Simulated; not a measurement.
# HgPt: energy and pressure over a range of volumes

The task here is to estimate one member of a computed series from the others.

Program: an electronic-structure code. Level of theory: DFT PBE, scalar-relativistic. These are calculated values, not measurements.

## The starting structure

Symmetry: P4/mmm, No. 123, tetragonal system. The conventional cell has a = 2.971 Å, b = 2.971 Å, c = 3.825 Å, α = 90.00°, β = 90.00°, γ = 90.00°. Hg (site symmetry 4/mmm) is surrounded by 8 Pt at 2.84 Å and 4 Hg at 2.97 Å. Pt (site symmetry 4/mmm) is surrounded by 8 Hg at 2.84 Å and 4 Pt at 2.97 Å.

Coordinates:

```
Hg Pt
1.0
     2.97100    0.00000    0.00000
     0.00000    2.97100    0.00000
     0.00000    0.00000    3.82500
Hg Pt
1 1
Direct
  0.00000 0.00000 0.00000
  0.50000 0.50000 0.50000
```

The cell comes from a crystallographic database entry that wasn't checked; take it as a given geometry, which may be far from equilibrium.

Atoms are numbered in the order of the input: Hg1, Pt2.

Set-up of the first run:

input.yaml

```yaml
crystal:
  lattice:
    - [2.9206343379, 0.0, 0.0]
    - [0.0, 2.9206343379, 0.0]
    - [0.0, 0.0, 3.7601569648]
  atoms:
    - { symbol: Hg, position: [0.0, 0.0, 0.0] }
    - { symbol: Pt, position: [0.5, 0.5, 0.5] }
kpoints:
  mp_grid: { grid: [12, 12, 10] }
scf:
  occupations: { method: fermi_dirac, width: 0.03 }
hamiltonian:
  xc: pbe
  pseudopotentials: { kind: all_electron, lapw: { basis_error: 0.0005 } }
output:
  forces: true
  stress: true
  eigenvalues: true
```

Command:

```console
$ dft run input.yaml --threads 1 --pin off --max-ram 2048MiB --backend cpu --events-out ev --progress --plain --runs-dir out
```

Steps of the session up to this table: Volume × 0.95, LAPW; Volume × 0.95, PAW; Volume × 0.95, crystal datasets; Volume × 0.975, LAPW; Volume × 0.975, PAW; Volume × 1.025, LAPW; Volume × 1.025, PAW; Volume × 1.05, LAPW; Volume × 1.05, PAW; Volume × 1.05, crystal datasets.

One of the session's tables, all rows but one given; the rest of the session is left out.

```
          method  volume (Å³/atom)  pressure (GPa)
            LAPW            16.037           24.27
            LAPW            16.459           17.61
            LAPW            16.881           11.91
            LAPW            17.303               ?
            LAPW            17.725            2.88
             PAW            16.037           24.32
             PAW            16.459           17.65
             PAW            16.881           11.95
             PAW            17.303            7.07
             PAW            17.725            2.91
crystal datasets            16.037           24.28
crystal datasets            16.881           11.91
crystal datasets            17.725            2.88
```

Estimate the missing values for LAPW, 17.303.

As computed: pressure (GPa): 7.03. In the column «pressure (GPa)» it lies between PAW, 17.725 (2.91) and PAW, 17.303 (7.07).

Limits of these values: Warnings in the runs' records: gradients without spin orbit, crystal datasets made.

Time and hardware: 13 timed runs behind this (inputs of 2 atoms) took 8.9 s to 2 min of wall time each (median 22 s), on one thread (processor not recorded). The program was a development build.
